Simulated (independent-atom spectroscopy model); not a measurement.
**Characterising Mn2N on paper**

Aim: from the formula and density of Mn2N, work out its thin-foil X-ray spectrum, its core-loss edges, its X-ray refractive index and its fluorescence spectrum.

Method: independent atoms, textbook formulas over atomic cross sections; no chemical shifts or fine structure; level and line energies, yields and scattering factors come from tables; computed with independent-atom spectroscopy model, version 2.

## Step 1: Composition and density

* formula: Mn2N
* density: 6.841 g/cm³ (from a DFT-relaxed cell)
* molar mass: 123.88 g/mol
* atoms per volume: 99.8 per nm³

| element | atoms (%) | mass (%) |
| --- | --- | --- |
| Mn | 66.7 | 88.7 |
| N | 33.3 | 11.3 |

## Step 2: X-ray lines from a thin foil

Model: thin-foil X-ray emission: photons = atoms x relativistic binary-encounter-Bethe cross section (averaged denominator) with Coster-Kronig feeding x tabulated yield and branching; no absorption or detector response; main K, L (from Ca) and M (from Gd) lines over 0.5 percent, close pairs merged.

Given to the script:

```json
{
  "elements": ["Mn", "N"],
  "counts": [2, 1],
  "density": 6.841,
  "beam_energy": 120.0,
  "range_end": 10
}
```

Units: density in g/cm³, beam_energy in keV, range_end in keV.

The script writes no log. Its result record:

```text
{
  "status": "converged",
  "line_element": ["N", "Mn", "Mn", "Mn", "Mn", "Mn", "Mn", "Mn"],
  "line_name": ["Ka1+2", "Ll", "Ln", "La1+2", "Lb1", "Lb3+4", "Ka1+2", "Kb1+3"],
  "line_energy [keV]": [0.3924, 0.5564, 0.5675, 0.637, 0.6481, 0.7204, 5.895, 6.4904],
  "line_intensity [% of strongest]": [23.573, 9.1259, 2.6583, 68.311, 21.123, 4.1552, 100.0, 13.389]
}
```

Spectrum (EDX), without widths or background.

```
 N Kα1+2 0.3924      23.6 ########
   Mn Lℓ 0.5564      9.13 ###
   Mn Lη 0.5675      2.66 #
Mn Lα1+2 0.6370      68.3 ######################
  Mn Lβ1 0.6481      21.1 #######
Mn Lβ3+4 0.7204      4.16 #
 Mn Kα1+2 5.895       100 ################################
 Mn Kβ1+3 6.490      13.4 ####
```
(% of the strongest)

## Step 3: Core-loss edges

Model: core-loss signal of a thin specimen = atoms x partial cross section (first Born, Dirac-Hartree-Slater continuum), each subshell from its own tabulated edge; single scattering, no white lines; K, p, d and f edges from 35 to 3200 eV, the lower partner alone where a pair is split widely.

Given to the script:

```json
{
  "elements": ["Mn", "N"],
  "counts": [2, 1],
  "density": 6.841,
  "beam_energy": 100,
  "collection_angle": 20,
  "window": 200
}
```

Units: density in g/cm³, beam_energy in keV, collection_angle in mrad, window in eV.

The script writes no log. Its result record:

```text
{
  "status": "converged",
  "edge_element": ["Mn", "N", "Mn"],
  "edge_name": ["M23", "K", "L23"],
  "edge_energy [eV]": [47.2, 401.6, 638.7],
  "edge_cross_section [b]": [90820.0, 5755.6, 7411.1],
  "edge_signal [% of strongest]": [100.0, 3.1687, 8.1602]
}
```

Spectrum (EELS), without widths or background.

```
Mn M23 47.20       100 ################################
   N K 401.6      3.17 #####
Mn L23 638.7      8.16 #############
```
(bars on a logarithmic scale, % of the strongest)

## Step 4: Optical constants in the X-ray range

Model: refractive index n = 1 - delta + i beta from Henke atomic scattering factors, independent atoms (rough under about 100 eV); 1/e length of the intensity, critical angle sqrt(2 delta) where beta is under 0.3 delta.

Given to the script:

```json
{
  "elements": ["Mn", "N"],
  "counts": [2, 1],
  "density": 6.841,
  "photon_energy": [71.0, 91.84, 676.8, 706.0, 1370.0, 2050.0, 2293.2, 5414.7, 8047.8, 9251.7, 17479.3]
}
```

Units: density in g/cm³, photon_energy in eV.

The script writes no log. Its result record:

```text
{
  "status": "converged",
  "delta": [0.11589, 0.070538, 0.0014009, 0.0015579, 0.00068852, 0.00031183, 0.00024854, 4.2115e-05, 1.9806e-05, 1.5267e-05, 4.3297e-06],
  "beta": [0.061608, 0.030742, 0.001658, 0.0014491, 0.0001697, 4.0103e-05, 2.6526e-05, 1.0655e-06, 2.0118e-06, 1.2137e-06, 1.0977e-07],
  "attenuation_length [um]": [0.022556, 0.034945, 0.087927, 0.09644, 0.42437, 1.2001, 1.622, 17.101, 6.0939, 8.7866, 51.422],
  "critical_angle [deg]": ["-", "-", "-", "-", 2.1262, 1.4309, 1.2774, 0.52584, 0.36061, 0.3166, 0.1686],
  "electron_density [1/A^3]": 1.8954
}
```

The same by photon energy:

| energy (eV) | λ (nm) | δ | β | β/δ | 1/e length (μm) |
| --- | --- | --- | --- | --- | --- |
| 71.000 | 17.46 | 0.116 | 0.0616 | 0.53 | 0.0226 |
| 91.840 | 13.50 | 0.0705 | 0.0307 | 0.44 | 0.0349 |
| 676.80 | 1.832 | 0.00140 | 0.00166 | 1.2 | 0.0879 |
| 706.00 | 1.756 | 0.00156 | 0.00145 | 0.93 | 0.0964 |
| 1370.0 | 0.9050 | 6.89e-04 | 1.70e-04 | 0.25 | 0.424 |
| 2050.0 | 0.6048 | 3.12e-04 | 4.01e-05 | 0.13 | 1.20 |
| 2293.2 | 0.5407 | 2.49e-04 | 2.65e-05 | 0.11 | 1.62 |
| 5414.7 | 0.2290 | 4.21e-05 | 1.07e-06 | 0.025 | 17.1 |
| 8047.8 | 0.1541 | 1.98e-05 | 2.01e-06 | 0.10 | 6.09 |
| 9251.7 | 0.1340 | 1.53e-05 | 1.21e-06 | 0.079 | 8.79 |
| 17479 | 0.07093 | 4.33e-06 | 1.10e-07 | 0.025 | 51.4 |

## Step 5: XRF spectrum

Model: primary fluorescence of a thick sample under monochromatic X-rays (Sherman equation, cascade cross sections of xraylib); no secondary enhancement or detector response; lines over 1 keV and 0.3 percent, close pairs merged; depth is the 1/e depth of the way in and out.

Given to the script:

```json
{
  "elements": ["Mn", "N"],
  "counts": [2, 1],
  "density": 6.841,
  "photon_energy": 12.0,
  "incidence_angle": 90,
  "take_off_angle": 30
}
```

Units: density in g/cm³, photon_energy in keV, incidence_angle in degrees, take_off_angle in degrees.

The script writes no log. Its result record:

```text
{
  "status": "converged",
  "line_element": ["Mn", "Mn"],
  "line_name": ["Ka1+2", "Kb1+3"],
  "line_energy [keV]": [5.895, 6.4904],
  "line_intensity [% of strongest]": [100.0, 15.698],
  "line_depth [um]": [6.5419, 7.6699]
}
```

Spectrum (XRF), without widths or background.

```
Mn Kα1+2 5.895       100 ################################
Mn Kβ1+3 6.490      15.7 #####
```
(% of the strongest)

## Step 6: Outcome

| quantity | value |
| --- | --- |
| strongest thin-foil line | Mn Kα1+2, 5.895 keV |
| strongest loss edge | Mn M23, 47.20 eV |
| δ, β at 17479 eV | 4.33e-06, 1.10e-07 |
| 1/e length at 17479 eV | 51.4 μm |
| critical angle there | 0.169° |
| strongest fluorescence line | Mn Kα1+2, 5.895 keV |
| depth of that line | 6.54 μm |

In words: The strongest feature of the thin-foil spectrum is Mn Kα1+2 at 5.895 keV. With 67 % of the atoms, Mn carries 90 % of the listed signal. The strongest feature of the loss spectrum is Mn M23 at 47.20 eV. With 67 % of the atoms, Mn carries 97 % of the listed signal. An edge falls between 5415 and 8048 eV, where β grows with energy instead of falling. In the fluorescence the strongest is Mn Kα1+2 at 5.895 keV; Mn gives 100 % of the summed signal with 67 % of the atoms. N shows nothing within the model's range and threshold. These are estimates from free-atom data; close to edges a real sample differs.
